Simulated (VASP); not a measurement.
A run of VASP 6.6.1:

The input INCAR:

```
PREC = Accurate
ENCUT = 520
EDIFF = 1E-8
ISMEAR = 0
SIGMA = 0.02
LREAL = F
LASPH = T
NELM = 80
ALGO = Normal
ISIF = 2
LWAVE = F
LCHARG = F
GGA = PE
LEPSILON = T
```

File KPOINTS:

```
Automatic mesh
0
Gamma
  6 6 6
```

POSCAR

```
SrTe
1.0
    4.0879160000      0.0000000000      0.0000000000
    0.0000000000      4.0879160000      0.0000000000
    0.0000000000      0.0000000000      4.0879160000
Te Sr
1 1
Direct
    0.5000000000      0.5000000000      0.5000000000
    0.0000000000      0.0000000000      0.0000000000
```

Potentials or basis: VASP PAW PBE potentials, release 64 (Te, Sr_sv).

The run is started by

```sh
$ cat potpaw_PBE.64/Te/POTCAR potpaw_PBE.64/Sr_sv/POTCAR > POTCAR
$ mpirun -np 1 vasp_std > vasp.out
```

Hardware: 1 thread of Intel(R) Xeon(R) 6975P-C (Granite Rapids), on a shared host.

**Question.** Estimate the wall time of this run.

**Answer.** Wall time 3.3 min on 1 thread of Intel(R) Xeon(R) 6975P-C (Granite Rapids) (shared host), peak memory 0.24 GiB. Counts: scf iterations 229, k points 20.
